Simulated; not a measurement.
**MgNi3C**

Level of theory: DFT, r²SCAN, scalar-relativistic, collinear spin; plane waves to 500 eV with PAW datasets, 8×8×8 k-mesh, Gaussian smearing of 0.05 eV. The datasets are the program's generated set soft_2.

```
Mg Ni C
1.0
     3.79738    0.00000    0.00000
     0.00000    3.77682    0.00000
     0.00000    0.00000    3.77682
Mg Ni C
1 3 1
Direct
  0.00000 0.00000 0.00000
  0.00000 0.50000 0.50000
  0.50000 0.00000 0.50000
  0.50000 0.50000 0.00000
  0.50000 0.50000 0.50000
```

The chain of runs began from a cell as deposited in COD, expanded in volume.

The geometry is fixed. Moments are started on Ni in several ways. Signs follow the order of those atoms.

The starts:
- order of the relaxation, signs -++
- no spin polarisation
- ferrimagnetic in the cell, signs +--
- small parallel moments

Q: Which start ends lowest, and how far above it lies the solution without spin polarisation?

A: Lowest, alike within 0.5 meV/atom: order of the relaxation, signs -++; ferrimagnetic in the cell, signs +--; small parallel moments. Without spin polarisation the energy is 1.7 meV/atom higher.

```json
{"start": "order of the relaxation, signs -++", "largest typed moment (μB)": "0.22", "ΔE (meV/atom)": "0.0", "gap on the mesh (eV)": "metal", "P (GPa)": "0.0", "final spin moments (μB)": "Ni -0.06, 0.21"}
{"start": "no spin polarisation", "largest typed moment (μB)": "0.00", "ΔE (meV/atom)": "1.7", "gap on the mesh (eV)": "metal", "P (GPa)": "-0.1", "final spin moments (μB)": "none"}
{"start": "ferrimagnetic in the cell, signs +--", "largest typed moment (μB)": "0.80", "ΔE (meV/atom)": "0.0", "gap on the mesh (eV)": "metal", "P (GPa)": "0.0", "final spin moments (μB)": "Ni 0.06, -0.21"}
{"start": "small parallel moments", "largest typed moment (μB)": "0.50", "ΔE (meV/atom)": "0.0", "gap on the mesh (eV)": "metal", "P (GPa)": "0.0", "final spin moments (μB)": "Ni -0.06, 0.21"}
```

1 further start is left out (unconverged or without a whole record).

The next distinct energy lies only 1.7 meV/atom above the lowest at one geometry; relaxing each state, or a finer mesh, could change the order.

Only orders that fit these small cells were tried, so the real crystal's order may be another.

So small a moment in a metal hangs on mesh and smearing, and semilocal functionals can overstate it, so the real crystal may have none. Site moments are of spin, integrated over atomic spheres.

Time and hardware: 5 of the runs behind this (inputs of 5 atoms) took 6.4 to 85 s of wall time each (median 56 s), on 4 threads of Arm Neoverse V2. Among them: r2SCAN single point (3 runs), 6.4 to 65 s each; r2SCAN fixed-volume relaxation, 85 s. Launch command: `dft run input.yaml --threads 4 --pin off --max-ram 7168MiB --backend cpu --events-out ev --progress --plain --runs-dir out`. The times give a sense of scale, and aren't a controlled comparison. The hosts were shared, and the program was a development build.
